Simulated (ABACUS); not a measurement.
The system is NiO2.

```
Ni O
1.0
     2.79878    0.00000    0.00000
    -1.39939    2.42382    0.00000
     0.00000    0.00000    4.61827
Ni O
1 2
Direct
  0.00000 0.00000 0.50000
  0.33333 0.66667 0.29396
  0.66667 0.33333 0.70604
```

The cell comes from a database or a generator and needn't be the stable form of this composition.

| Quantity | Value |
| --- | --- |
| Program | ABACUS 3.10.1 |
| Task | single point |
| Functional | PBE |
| Potentials or basis | PseudoDojo NC SR 0.4.1 PBE standard |
| Cutoff | 1333 eV |
| Density cutoff | 5333 eV |
| Basis | plane waves |
| k mesh | 11 × 11 × 6 |
| Occupations | fermi-dirac, width 0.05 eV |
| Spin | collinear spin, ferromagnetic start |
| Starting moments | [1.0, 0.0, 0.0] μB |

On this cell: pressure 2.6 GPa; largest force 0.072 eV/Å; net moment 0.00 μB per cell; band gap on the k mesh 0.88 eV, indirect (least direct gap 1.14 eV).

The same run follows on a disturbed copy (atoms moved at random, drawn with an rms of 0.05 Å):

```
Ni O
1.0
     2.79878    0.00000    0.00000
    -1.39939    2.42382    0.00000
     0.00000    0.00000    4.61827
Ni O
1 2
Direct
  0.02051 0.02533 0.49286
  0.32709 0.67812 0.29194
  0.68161 0.33238 0.71194
```

Question: What does the disturbed cell give?

Answer: The energy moves by +28.5 meV/atom; pressure 1.2 GPa; largest force 1.679 eV/Å; net moment 0.00 μB per cell; band gap on the k mesh 0.78 eV, indirect (least direct gap 1.05 eV).

Forces on the atoms (eV/Å):
```
Ni  -0.431 -1.026  1.257
O    0.715  0.390 -0.317
O   -0.284  0.636 -0.940
```

Stress tensor (GPa, compression positive):
```
 2.73 -1.76 -4.80
-1.76  2.35  1.42
-4.80  1.42 -1.51
```

Caveats: an odd mesh through Γ misses points on the zone boundary, where band edges often lie.

Cost: of two timed runs behind this (PBE single point; inputs of 3 atoms), the shorter took 69 s of wall time and the longer 4.2 min, on 4 MPI ranks of Intel Xeon Platinum 8488C (Sapphire Rapids). Launch command: `OMP_NUM_THREADS=1 mpirun -np 4 abacus > log`. The hosts were shared with other jobs.
